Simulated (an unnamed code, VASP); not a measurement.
## CdSe: VASP beside the unnamed code

```
Cd Se
1.0
     0.00000    3.04082    3.04082
     3.04082    0.00000    3.04082
     3.04082    3.04082    0.00000
Cd Se
1 1
Direct
  0.00000 0.00000 0.00000
  0.75000 0.75000 0.75000
```

Measurements of this composition are mostly on another form, of space group No. 186.

Alike in both runs: functional PBEsol; k mesh 10 × 10 × 10; occupations gaussian, width 0.02 eV; no spin polarisation.

The unnamed code relaxed the structure, and its values are those at the end. VASP's run is a single point on that final structure, the one shown.

|  | VASP | unnamed code |
| --- | --- | --- |
| version | VASP 6.6.1 | unnamed code |
| potentials or method | VASP PAW PBE potentials, release 64 (Cd, Se) | scalar-relativistic, plane waves, PAW |
| plane-wave cutoff (eV) | 520 | 420 |
| valence electrons in the cell | 18 | 36 |

The unnamed code gave:

| Property | Result |
| --- | --- |
| gap on the k mesh at the Fermi level (eV) | 0.48 |
| least direct gap on the mesh (eV) | 0.48 |
| pressure (GPa) | 0.0 |

Question: Which values does VASP return?

Answer: gap on the k mesh at the Fermi level (eV): 0.48; least direct gap on the mesh (eV): 0.48; pressure (GPa): 0.3.

The two sets of potentials don't hold the same shells in valence.

Caveats: the PAW data sets were made with another functional, which shifts forces and pressure a little (VASP). PBEsol gaps usually lie below the measured ones, often by a third to a half.

Cost of the runs:

- unnamed code: 32 s of wall time on 1 thread of an Intel Xeon Platinum 8488C (Sapphire Rapids), started by `dft run input.yaml --threads 1 --pin off --max-ram 3072MiB --backend cpu --events-out ev --progress --plain --runs-dir out`.

Each run was timed once on a shared host, so it is rough. The unnamed code's time covers its whole relaxation, of 5 steps. The unnamed code was a development build. These times show the scale of the cost.
